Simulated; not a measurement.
# Zr under changes of volume

One of the cells (23.281 Å³/atom); the others are scaled copies at fixed shape and fractional positions:

```
Zr
1.0
     3.23200    0.00000    0.00000
    -1.61600    2.79899    0.00000
     0.00000    0.00000    5.14700
Zr
2
Direct
  0.66667 0.33333 0.75000
  0.33333 0.66667 0.25000
```

| Quantity | Value |
| --- | --- |
| Program | unnamed code |
| Functional | r2SCAN |
| Potentials or basis | all-electron LAPW, scalar-relativistic |
| Cutoff | 174 eV (chosen from the basis error) |
| Basis error allowed | 0.001 eV/atom |
| k mesh | 9 × 9 × 5 |
| Occupations | fermi-dirac, width 0.05 eV |
| Spin | no spin polarisation |

| volume (Å³/atom) | energy over the lowest point (meV/atom) | pressure (GPa) |
| --- | --- | --- |
| 21.884 | 36.29 | 7.6 |
| 22.350 | 17.55 | 5.2 |
| 22.815 | 5.61 | 2.9 |
| 23.281 | 0.00 | 0.9 |
| 23.746 | 0.23 | -1.0 |
| 24.212 | 5.81 | -2.8 |
| 24.678 | ? | ? |

**Question.** What does the run at 24.678 Å³/atom give?

**Answer.** Energy over the lowest point 16.27 meV/atom; pressure -4.4 GPa.

Worked out: A Birch-Murnaghan fit of order 3 (a polynomial in V^(-2/3)) to the other rows has its minimum at 23.49 Å³/atom with B0 = V·E''(V) = 98 GPa and B' = 3.0 at fixed shape and positions, which overstates the stiffness. It gives 16.40 meV/atom at 24.678 Å³/atom, against the run's 16.27, and -dE/dV = -4.5 GPa, against -4.4.

Energies are extrapolated to zero smearing.

Time and hardware: 7 timed runs behind this (r2SCAN single point; inputs of 2 atoms) took 7.4 to 9.5 s of wall time each (median 8.1 s), on one thread of AMD EPYC 7R13 (Zen 3). Launch command: `dft run input.yaml --threads 1 --pin off --max-ram 3072MiB --backend cpu --events-out ev --progress --plain --runs-dir out`. The hosts were shared, so the times are rough. The program was a development build.
